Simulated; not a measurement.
# MgTe (Fm-3m): density of states with PBEsol+D4

Aim: the density of states of MgTe with PBEsol+D4.

Program: an electronic-structure code. These are calculated values, not measurements. Logs are shortened: lines on timing, memory, paths and dates and some standing lists are left out, and cuts for length are marked.

### Step 1. The structure

The structure is cubic, space group Fm-3m (No. 225). The conventional cell has a = 5.945 Å, b = 5.945 Å, c = 5.945 Å, α = 90.00°, β = 90.00°, γ = 90.00°. Te (site symmetry m-3m) has 6 Mg at 2.97 Å as nearest neighbours. Mg (site symmetry m-3m) is surrounded by 6 Te at 2.97 Å.

The cell comes from a database or a generator and needn't be the stable form of this composition.

### Step 2. Density of states, PBEsol+D4, spin-orbit coupling, no magnetisation

Contents of input.yaml:

```yaml
crystal:
  lattice:
    - [0.0, 2.97239522, 2.97239522]
    - [2.97239522, 0.0, 2.97239522]
    - [2.97239522, 2.97239522, 0.0]
  atoms:
    - { symbol: Te, position: [0.5, 0.5, 0.5] }
    - { symbol: Mg, position: [0.0, 0.0, 0.0] }
kpoints:
  mp_grid: { grid: [6, 6, 6] }
scf:
  occupations: { method: fermi_dirac, width: 0.05 }
hamiltonian:
  xc: pbesol
  dispersion: d4
  pseudopotentials: { kind: all_electron, lapw: { basis_error: 0.001 } }
magnetization:
  noncollinear: true
  spin_orbit: true
output:
  forces: true
  stress: true
  eigenvalues: true
  dos: { projected: false, de: 0.1, e_range: [-20, 8] }
```

Potentials or basis: all-electron LAPW, relativistic spinors.

Run with:

```
> dft run input.yaml --threads 1 --pin off --max-ram 3072MiB --backend cpu --events-out ev --progress --plain --runs-dir out
```

The log of the run:

```text
Warning: RAYON_NUM_THREADS=1 ignored (pool sized by the plan → 1); use --threads N
LAPW: plane waves up to 6.645 Å⁻¹, error target 1.0e-3 eV per atom; Dirac's equation on spinors; Mg in spheres of 1.360 Å, 10 of its electrons in bands; Te in spheres of 1.612 Å, 24 of its electrons in bands (how accurate: hamiltonian.pseudopotentials.lapw.basis_error, Limitations)
Engine: dft, aarch64-unknown-linux-gnu
Pseudopotentials: kind: all_electron
Pseudopotential: Te, LAPW, valence charge 24, lapw/all_electron/dirac/gaussian/Te, Dirac's equation, gaussian nucleus
Pseudopotential: Mg, LAPW, valence charge 10, lapw/all_electron/dirac/gaussian/Mg, Dirac's equation, gaussian nucleus
Functional definition: PBEsol
  exchange = pbesol_x
  correlation = pbesol_c
non-collinear run that drives no moment, with spin-orbit: no starting moment large enough to seed its density (crystal.atoms[].spin), no starting occupations that ask for one, no magnetisation constraint and no magnetic field, so the semilocal B_xc is pinned to zero
Crystal: 2 atoms, lattice volume = 52.523 Å³
Basis set: ecut = 168.21248997417803 eV, 259 PW (Γ), exchange–correlation at level 2
Bands: 42, of which v1, the nominal top of the filled ones, is band 34 counted from 1 (33 counted from 0)
Symmetry: 48 space group operations + 48 with time reversal
Magnetic group: BNS 225.117 (UNI 1619), of the structure as read, at distance tolerance 3.7e-5 Å
k-points: 16 of 216
Non-local potential: Te, projectors of the file, none
Non-local potential: Mg, projectors of the file, none
Initial density: superposition of atomic densities (chi_scale 0.1, normalization cell, long waves kept (reshape's long-wave potential 0.00 eV rms))
Initial wavefunctions: plane waves of lowest kinetic energy (no species holds an atomic orbital)
Functional: x = pbesol(κ = 0.804, μ = 0.12345679012345678), c = pbesol(β = 0.046)
iter 1 solved again at ethr=1.45e-3 eV; its pass at ethr=1.00e-1 eV (dr2=4.94e-1 eV) is discarded
SCF iter   1: F=—  HF=-190311.176982 eV  |F-HF|=—  |Δ(HF+E_count)|=         —  Δρ=2.08e-2  dr2=4.95e-1  dr2_m=0.00e0 (ungated)  ethr=1.45e-3  |M|=0.00e0 ∫|m|=0.00e0 μB  β_m=0.30  ⟨swp⟩=2.1  Hψ=4409  notcnv=0
preconditioner: auto → none  [insulator: Δε(μ)=0.706 eV  Ē_g=9.788 eV  σ=0.050 eV  W_gap=1.00  n_scr=14 (ndim 8)  ℏωp=14.5 eV  f_vac=0.000  D(μ)=0.00/eV (n_scr^D=0)  ε∞_Penn≈3.2]
SCF iter   2: F=—  HF=-190311.027572 eV  |F-HF|=—  |Δ(HF+E_count)|=   1.49e-1  Δρ=1.15e-2  dr2=1.43e-1  dr2_m=0.00e0 (ungated)  ethr=1.45e-3  |M|=0.00e0 ∫|m|=0.00e0 μB  β_m=0.46  ⟨swp⟩=2.0  Hψ=2032  notcnv=0
iter 3 solved again at ethr=8.83e-6 eV; its pass at ethr=4.19e-4 eV (dr2=3.00e-3 eV) is discarded
SCF iter   3: F=—  HF=-190310.984764 eV  |F-HF|=—  |Δ(HF+E_count)|=   4.28e-2  Δρ=2.19e-3  dr2=3.01e-3  dr2_m=0.00e0 (ungated)  ethr=8.83e-6  |M|=0.00e0 ∫|m|=0.00e0 μB  β_m=0.54  ⟨swp⟩=2.0  Hψ=3401  notcnv=0
SCF iter   4: F=—  HF=-190310.984954 eV  |F-HF|=—  |Δ(HF+E_count)|=         —  Δρ=4.90e-4  dr2=8.90e-5  dr2_m=0.00e0 (ungated)  ethr=8.83e-6  |M|=0.00e0 ∫|m|=0.00e0 μB  β_m=0.61  ⟨swp⟩=2.0  Hψ=1906  notcnv=0
the basis was enlarged: its passes take 140.7 KiB over the memory plan, 1 of 1 planned eigensolver slots
SCF iter   5: F=—  HF=-190310.985019 eV  |F-HF|=—  |Δ(HF+E_count)|=   6.49e-5  Δρ=7.91e-5  dr2=3.27e-6  dr2_m=0.00e0 (ungated)  ethr=2.62e-7  |M|=0.00e0 ∫|m|=0.00e0 μB  β_m=0.69  ⟨swp⟩=2.7  Hψ=1935  notcnv=0
SCF iter   6: F=-190310.985020 eV  HF=-190310.985020 eV  |F-HF|=3.89e-8  |Δ(HF+E_count)|=   1.55e-6  Δρ=7.84e-6  dr2=4.15e-8  dr2_m=0.00e0 (ungated)  ethr=9.62e-9  |M|=0.00e0 ∫|m|=0.00e0 μB  ⟨swp⟩=2.0  Hψ=1906  notcnv=0
SCF 1 converged in 6 iterations: F = -190310.985020 eV  dr2 = 4.15e-8
SCF converged after 6 iterations
Magnetization: |M| = 0.0000 μB,  M = (+0.0000, +0.0000, +0.0000) μB
Absolute magnetization: 0.0000 μB (∫|m|)
  site 0: m = (+0.0000, +0.0000, +0.0000) μB, |m| = 0.0000 μB  (R = 1.61 Å)
  site 1: m = (+0.0000, +0.0000, +0.0000) μB, |m| = 0.0000 μB  (R = 1.36 Å)
Free energy (F): -190310.985020 eV
Harris-Foulkes:  -190310.985020 eV  (|F-HF|=3.89e-8)
Internal energy: -190310.983710 eV  (E = F + TS)
E sigma→0 (E₀):  -190310.984365 eV
Entropy (-TS):   -0.001311 eV (-0.655 meV/atom)
Fermi energy:    9.139575 eV
--- Per-component energies (eV) ---
  E_band       = -1465.942167
  E_kinetic    = 200927.209172
  E_xc         = -5151.117290
  E_electrostatic = -386086.687974  (all electrons and nuclei)
  E_disp       = -0.387618  (pairwise vdW)
  E_smearing   = -0.001311  (= −TS)
  E_closure    = 0.000000  (closes the sum)
  E_atoms      = -190303.692772  (free atoms, spherical and without spin; not in F)
  Σ components = -190310.985020   (vs F -190310.985020, Δ=0.00e0)
  Basis errors (estimates in eV, not in F): energy 3.5e-4 per atom: plane waves 3.3e-4 (1.8e-4 summed), levels above the bands 1.3e-57, relativity 4.0e-8, radial functions 2.3e-5, core shells 2.8e-11; eigenvalues (radial functions only) 2.5e-6; not estimated: angular momenta, meshes, grids; target (lapw.basis_error) 1.0e-3; muffin-tin radii Mg 1.360 Å, Te 1.612 Å
--- Forces (eV/Å), atoms counted from 1 ---
  atom   1  Te     0.00000000     0.00000000    -0.00000000
  atom   2  Mg    -0.00000000    -0.00000000    -0.00000000
  max |Σ_I F_I| component: 3.03e-24 eV/Å
--- Stress (GPa, compression-positive) ---
       -1.962170       0.000000       0.000000
        0.000000      -1.962170       0.000000
        0.000000       0.000000      -1.962170
  P = ⅓ Tr σ = -1.9622 GPa (-19.622 kbar)
--- Band table (eV; the first three rows and the last of 16) ---
  k-point 0: bands = ["-149.2306", "-149.2306", "-106.1470", "-106.1470", "-96.4093", "-96.4093", "-96.4093", "-96.4093", "-66.9530", "-66.9530", "-34.0896", "-34.0896", "-33.8017", "-33.8017", "-33.8017", "-33.8017", "-27.7100", "-27.7100", "-27.7100", "-27.7100", "-26.2462", "-26.2462", "-26.2462", "-26.2462", "-26.2388", "-26.2388", "-2.6649", "-2.6649", "8.1531", "8.1531", "9.0716", "9.0716", "9.0716", "9.0716", "10.9106", "10.9106", "14.7551", "14.7551", "14.7551", "14.7551", "14.7906", "14.7906"]
  k-point 1: bands = ["-149.2306", "-149.2306", "-106.1470", "-106.1470", "-96.4093", "-96.4093", "-96.4093", "-96.4093", "-66.9530", "-66.9530", "-34.0897", "-34.0897", "-33.8019", "-33.8019", "-33.8018", "-33.8018", "-27.7099", "-27.7099", "-27.7096", "-27.7096", "-26.2462", "-26.2462", "-26.2458", "-26.2458", "-26.2385", "-26.2385", "-2.4384", "-2.4384", "6.8733", "6.8733", "8.3762", "8.3762", "8.9111", "8.9111", "12.0597", "12.0597", "14.6591", "14.6591", "14.7630", "14.7630", "14.7909", "14.7909"]
  k-point 2: bands = ["-149.2306", "-149.2306", "-106.1470", "-106.1470", "-96.4093", "-96.4093", "-96.4093", "-96.4093", "-66.9530", "-66.9530", "-34.0899", "-34.0899", "-33.8023", "-33.8023", "-33.8019", "-33.8019", "-27.7096", "-27.7096", "-27.7090", "-27.7090", "-26.2462", "-26.2462", "-26.2450", "-26.2450", "-26.2378", "-26.2378", "-1.8850", "-1.8850", "4.8044", "4.8044", "8.0799", "8.0799", "8.6474", "8.6474", "12.0337", "12.0337", "13.6358", "13.6358", "13.6416", "13.6416", "15.1876", "15.1876"]
  k-point 15: bands = ["-149.2306", "-149.2306", "-106.1470", "-106.1470", "-96.4093", "-96.4093", "-96.4093", "-96.4093", "-66.9530", "-66.9530", "-34.0901", "-34.0901", "-33.8024", "-33.8024", "-33.8022", "-33.8022", "-27.7091", "-27.7091", "-27.7088", "-27.7088", "-26.2456", "-26.2456", "-26.2452", "-26.2452", "-26.2370", "-26.2370", "-1.1562", "-1.1562", "4.9942", "4.9942", "6.0248", "6.0248", "6.3231", "6.3231", "11.0716", "11.0716", "13.4953", "13.4953", "15.2170", "15.2170", "17.0062", "17.0062"]
```

Run time: 18 s. Hardware: 1 thread of Arm Neoverse V2, shared host; peak memory 0.32 GiB.

What came out:

```yaml
Free_energy: -190310.9850 eV
Pressure: -2.0 GPa
Band_gap_on_the_k_mesh: 0.15 eV, indirect (least direct gap 1.84 eV)
```

States per cell in windows of 0.5 eV (zero at the valence-band top; states under -8 eV left out):
| from (eV) | total |
| --- | --- |
| -8.0 | 0.00 |
| -7.5 | 0.00 |
| -7.0 | 0.00 |
| -6.5 | 0.00 |
| -6.0 | 0.00 |
| -5.5 | 0.01 |
| -5.0 | 0.33 |
| -4.5 | 1.10 |
| -4.0 | 0.29 |
| -3.5 | 0.40 |
| -3.0 | 0.65 |
| -2.5 | 0.75 |
| -2.0 | 0.98 |
| -1.5 | 0.81 |
| -1.0 | 0.53 |
| -0.5 | 0.15 |
| 0.0 | 0.00 |
| 0.5 | 0.05 |
| 1.0 | 0.12 |
| 1.5 | 0.21 |
| 2.0 | 0.38 |
| 2.5 | 0.85 |
| 3.0 | 0.39 |
| 3.5 | 0.20 |
| 4.0 | 0.95 |
| 4.5 | 1.13 |
| 5.0 | 0.74 |
| 5.5 | 0.51 |
| 6.0 | 0.61 |
| 6.5 | 0.50 |
| 7.0 | 0.87 |
| 7.5 | 0.36 |
